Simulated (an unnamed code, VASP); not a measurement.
**Two plane-wave programs on ZrS2**

```
Zr S
1.0
     3.63549    0.00000    0.00000
    -1.81775    3.14843    0.00000
     0.00000    0.00000    5.72206
Zr S
1 2
Direct
  0.03107 0.98623 0.00694
  0.27119 0.69421 0.24134
  0.69774 0.31956 0.75172
```

Change from the starting cell: atom 2 moved 0.45 Å.

Alike in both runs: task single point; functional PBE; dispersion D3(BJ); k mesh 9 × 9 × 6; occupations gaussian, width 0.05 eV; no spin polarisation.

```csv
,VASP,unnamed code
version,VASP 6.6.1,unnamed code
potentials or method,"VASP PAW PBE potentials, release 64 (Zr_sv, S)","scalar-relativistic, plane waves, PAW"
plane-wave cutoff (eV),520,420
valence electrons in the cell,24,24
```

The unnamed code gave:

* gap on the k mesh at the Fermi level (eV): 0.61
* least direct gap on the mesh (eV): 1.38
* pressure (GPa): 9.8
* largest component of the traceless stress (GPa): 17.09
* rms of the force components (eV/Å): 2.625

Task: Estimate VASP's values.

Result: gap on the k mesh at the Fermi level (eV): 0.61; least direct gap on the mesh (eV): 1.39; pressure (GPa): 9.7; largest component of the traceless stress (GPa): 17.09; rms of the force components (eV/Å): 2.627.

Atom by atom the forces differ by 0.004 eV/Å (rms over components). The functional is the same, so the differences come from potentials, cutoffs and numerics.

Caveats: an odd mesh through Γ misses points on the zone boundary, where band edges often lie; forces of over 1 eV/Å show positions far from the minimum, so gaps and moduli don't describe the material at rest.

Run times:

|  | VASP | unnamed code |
| --- | --- | --- |
| wall time | not given | 32 s |
| run on | 1 core | 1 thread |
| processor | AMD EPYC 9R45 (Zen 5) | Intel Xeon Platinum 8259CL (Skylake/Cascade Lake) |
| launch command | `mpirun -np 1 vasp_std > vasp.out` | `dft run input.yaml --threads 1 --pin off --max-ram 2560MiB --backend cpu --events-out ev --progress --plain --runs-dir out` |

Each time is that of a single run on a shared host, so it is rough. A run may also have computed things that aren't shown. The unnamed code was a development build. These times show the scale of the cost.
